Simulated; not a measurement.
**NaTiO2: the effect of functional**

Crystal: NaTiO2.

```
CELL_PARAMETERS angstrom
1.52642 0.88128 5.47009
-1.52642 0.88128 5.47009
0.00000 -1.76255 5.47009
ATOMIC_POSITIONS crystal
Ti 0.50000 0.50000 0.50000
Na 0.00000 0.00000 0.00000
O 0.23620 0.23620 0.23620
O 0.76380 0.76380 0.76380
```

The cell comes from a database or a generator and needn't be the stable form of this composition.

The cell isn't the ideal one: volume scaled by 1.04.

Alike in all runs:

| Item | Value |
| --- | --- |
| Program | unnamed code |
| Task | single point |
| Potentials or basis | all-electron LAPW, scalar-relativistic |
| Basis error allowed | 0.002 eV/atom |
| k mesh | 10 × 10 × 10 |
| Occupations | fermi-dirac, width 0.05 eV |
| Spin | no spin polarisation |

```tsv
functional	cutoff	pressure (GPa)	largest force (eV/Å)
LDA	329 eV (chosen from the basis error)	-14.8	0.53
PBEsol	331 eV (chosen from the basis error)	-9.4	0.37
r2SCAN	330 eV (chosen from the basis error)	?	?
```

Q: What does the run with functional r2SCAN give?

A: Pressure -8.3 GPa; largest force 0.31 eV/Å.

Caveats: an odd number of electrons without spin polarisation forces a metal; a magnetic or distorted state may lie lower.

Wall time of the runs with 4 atoms in the input: LDA single point, 32 s; PBEsol single point, 32 s; r2SCAN single point, 36 s. They ran on 2 threads of Arm Neoverse V1. The times give a sense of scale, and aren't a controlled comparison. The hosts were shared with other jobs. The program was a development build.
